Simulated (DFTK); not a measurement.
## LaIn under changes of volume

One of the cells (30.910 Å³/atom); the others are scaled copies at fixed shape and fractional positions:

```
La In
1.0
     3.95408    0.00000    0.00000
     0.00000    3.95408    0.00000
     0.00000    0.00000    3.95408
La In
1 1
Direct
  0.50000 0.50000 0.50000
  0.00000 0.00000 0.00000
```

The cell comes from a database or a generator and needn't be the stable form of this composition.

```yaml
Program: DFTK 0.8.2
Functional: PBE
Potentials_or_basis: dojo.nc.sr.pbe.v0_4_1.standard.upf (PBE)
Cutoff: 1497 eV
k_mesh: 7 × 7 × 7
Occupations: fermi-dirac, width 0.05 eV
Spin: no spin polarisation
```

```csv
volume (Å³/atom),energy over the lowest point (meV/atom),pressure (GPa)
29.056,23.02,3.8
29.674,10.85,2.5
30.292,3.32,1.4
30.910,0.00,0.3
31.529,?,?
32.147,4.44,-1.5
```

**Question.** What does the run at 31.529 Å³/atom give?

**Answer.** Energy over the lowest point 0.49 meV/atom; pressure -0.6 GPa.

Worked out: A Birch-Murnaghan fit of order 3 (a polynomial in V^(-2/3)) to the other rows has its minimum at 31.13 Å³/atom with B0 = V·E''(V) = 48 GPa and B' = 3.9. It gives 0.49 meV/atom at 31.529 Å³/atom, against the run's 0.49, and -dE/dV = -0.6 GPa, against -0.6.

Energies are extrapolated to zero smearing.

Timing: 6 timed runs behind this (PBE single point; inputs of 2 atoms) took 4.2 to 5 min of wall time each (median 4.5 min), on one thread of Intel Xeon Platinum 8259CL (Skylake/Cascade Lake). Launch command: `julia --threads=1 run.jl`. The hosts were shared, so the times are rough.
